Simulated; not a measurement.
I need the band gap under exact exchange of ZnGeP₂, space group P-4m2. Use the program's Python interface. Level of theory (first run): LDA, PAW, cutoff 463 eV, 4×4×4 k-points, cold smearing of 0.1 eV.

```
Zn Ge P
1.0
     3.84695    0.00000    0.00000
     0.00000    3.84695    0.00000
     0.00000    0.00000    5.51597
Zn Ge P
1 1 2
Direct
  0.00000 0.00000 0.00000
  0.50000 0.50000 0.50000
  0.00000 0.50000 0.24621
  0.50000 0.00000 0.75379
```

`hybrid_zngep2.py`:
```python
"""Exact exchange and the gap of ZnGeP2."""

import logging
import sys

import dft as az
import numpy as np
from tabulate import tabulate

logging.basicConfig(stream=sys.stdout, format="%(levelname)s:%(name)s:%(message)s")
log = logging.getLogger("run")
log.setLevel(logging.INFO)


def count_gap(report):
    # lowest empty less highest filled band, counting bands; zero where they overlap
    return max(report.get("gap_by_band_count_ev") or 0.0, 0.0)

system = (
    az.Lattice.of((3.846949, 0.0, 0.0), (0.0, 3.846949, 0.0), (0.0, 0.0, 5.515971))
    .atom("Zn", (0.0, 0.0, 0.0))
    .atom("Ge", (0.5, 0.5, 0.5))
    .atom("P", (0.0, 0.5, 0.24621))
    .atom("P", (0.5, 0.0, 0.75379))
)

setup = (
    system.calculation()
    .basis(34 * az.Ry)
    .kpoints(mesh=(4, 4, 4))
    .occupations("Marzari-Vanderbilt")  # smearing steadies the SCF of a metal
    .charge(0.5)
    .scf(max_iterations=75)
    .band_table()  # levels at the mesh points
)
rows = []
for value in ["lda", "pbe0", "hse06"]:
    report = setup.functional(value).run().report
    width = report["fermi_energy_ev"] - min(e for e in report["eigenvalues_ev"][0] if e > report["fermi_energy_ev"] - 10)
    rows.append((value, count_gap(report), width, report.get("hybrid", {}).get("n_outer", 0), report["n_iterations"]))
print(tabulate(rows, headers=["functional", "gap by band count eV", "E_F less lowest level within 10 eV (first k)", "exchange loops", "iterations"], floatfmt=".4f", tablefmt="github"))
```

```console
$ python hybrid_zngep2.py
| functional   |   gap by band count eV |   E_F less lowest level within 10 eV (first k) |   exchange loops |   iterations |
|--------------|------------------------|------------------------------------------------|------------------|--------------|
| lda          |                 0.1078 |                                         9.7379 |                0 |           10 |
| pbe0         |                 0.9240 |                                         8.7177 |                5 |           35 |
| hse06        |                 0.8226 |                                         8.3651 |                2 |           23 |
```

The input holds a mistake (the net charge is wrong for this system), so what it prints is no property of ZnGeP2. Cold and Methfessel-Paxton smearing aren't meant for a gap as narrow as their width. The computed bands are complete only to about 2.9 eV above the Fermi level. The structure comes from a database of computed cells and needn't be a stable or known phase. Gaps and levels are Kohn-Sham values on a finite set of k-points, without spin-orbit coupling. Gaps are read on a coarse mesh, so the true band edges can lie between its points. Spin-orbit coupling is left out, which matters for heavy elements. Timing: 2.7 min on 1 thread of Arm Neoverse V1, on a shared host, peak memory 2.1 GiB.
